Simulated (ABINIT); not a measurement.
LaSe:

```xyz
2
Lattice="0.0000 3.0300 3.0300 3.0300 0.0000 3.0300 3.0300 3.0300 0.0000" Properties=species:S:1:pos:R:3 pbc="T T T"
La    0.0000    0.0000    0.0000
Se    3.0300    3.0300    3.0300
```

Base run:

* Program: ABINIT 10.8.3 (patched build)
* Functional: BP86
* Potentials or basis: JTH PAW PBE v2.0
* Cutoff: 680 eV
* k mesh: 8 × 8 × 8
* Occupations: fermi-dirac, width 0.05 eV
* Spin: no spin polarisation

Its results: band gap on the k mesh none (metal or under the smearing width); pressure 2.3 GPa.

Task: After a change of settings the same cell gave: band gap on the k mesh none (metal or under the smearing width); pressure 1.9 GPa. Which change was it?
A. functional from BP86 to LDA-PZ; potentials or basis from JTH PAW PBE v2.0 to JTH PAW LDA v2.0
B. functional from BP86 to RPBE
C. functional from BP86 to HCTH407
D. functional from BP86 to PBE

Result: D.

Caveats: spin-orbit coupling is left out, which moves the levels of the heavy elements; the PAW data sets were made with another functional, which shifts forces and pressure a little (some runs).

Run times: 9 timed runs behind this (inputs of 2 atoms) needed 17 s to 3.1 min of wall time each (median 2.3 min), on one thread of Arm Neoverse V1. Of these: PBE single point, 17 s; BP86 band structure, 2.3 min; RPBE band structure, 2.5 min; PBE band structure, 3.1 min. This isn't a like-for-like benchmark. The hosts were shared, so the times are rough.
